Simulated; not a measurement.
## Ba$_{3}$PbO: energy from the work of forces and stress

```xyz
5
Lattice="5.4590 0.0000 0.0000 0.0000 5.4590 0.0000 0.0000 0.0000 5.4590" Properties=species:S:1:pos:R:3 pbc="T T T"
Ba    0.0000    2.7295    2.7295
Ba    2.7295    0.0000    2.7295
Ba    2.7295    2.7295    0.0000
Pb    0.0000    0.0000    0.0000
O     2.7295    2.7295    2.7295
```

Level of theory: DFT PBE, scalar-relativistic, plane waves, PAW.

Plane waves to 420 eV, a k mesh through Γ of 8×8×8 on the computed 5-atom cell and Gaussian smearing (0.10 eV); no spin polarisation.

At the start the stress (GPa, compression positive, xx yy zz yz xz xy) is 1.20 1.20 1.20 0.00 0.00 0.00 and all forces are under 0.005 eV/Å. Each variant moves atoms by u and then strains the cell by ε, so an atom ends at (r + u)(1 + ε); shears are tensor components, each standing twice in ε. The starting volume is 162.68 Å³.

Variant 1: strain (xx yy zz yz xz xy, %) -1.68 -1.68 -1.68 0.00 0.00 0.00. There the stress is 3.46 3.46 3.46 0.00 0.00 0.00 GPa.

Variant 2: strain (xx yy zz yz xz xy, %) 3.74 3.74 3.74 0.00 0.00 0.00. There the stress is -2.28 -2.28 -2.28 0.00 0.00 0.00 GPa.

Variant 3: strain (xx yy zz yz xz xy, %) -1.15 -1.15 -1.15 0.00 0.00 0.00. There the stress is 2.69 2.69 2.69 0.00 0.00 0.00 GPa.

Variant 4: strain (xx yy zz yz xz xy, %) 3.26 3.26 3.26 0.00 0.00 0.00. There the stress is -1.93 -1.93 -1.93 0.00 0.00 0.00 GPa.

Problem. Estimate each change of free energy from forces and stresses by the trapezoid rule along the path (r + tu)(1 + tε), t from 0 to 1, and compare with the computed change.

Solution. The derivative of the energy along the path is −F·u(1 + tε) for the atoms and −V σ(1 + tε)⁻¹ : ε for the cell, with F, σ and V taken at t (σ positive in compression; 1 eV/Å³ = 160.2 GPa). Averaging t = 0 and t = 1 gives, in meV per atom:
| variant | work on atoms | work on cell | sum | computed |
| --- | --- | --- | --- | --- |
| 1 | 0.0 | 23.3 | 23.3 | 23.0 |
| 2 | 0.0 | 14.3 | 14.3 | 17.0 |
| 3 | 0.0 | 13.4 | 13.4 | 13.3 |
| 4 | 0.0 | 8.6 | 8.6 | 10.4 |

The rule is exact for a quadratic energy surface and overshoots a term ct³ by c/2, so the difference between the last two columns measures the net anharmonic part along the path (terms of opposite sign can cancel, and the finite basis adds a little): 1 to 17 % here.

Spin–orbit coupling is left out, which can shift energies with elements as heavy as these.

Run times: 5 timed runs behind this (PBE single point; inputs of 5 atoms) took 20 to 52 s of wall time each (median 24 s), on one thread (processor not recorded). Launch command: `dft run input.yaml --threads 1 --pin off --max-ram 1331MiB --backend cpu --events-out ev --progress --plain --runs-dir out`. The program was a development build.
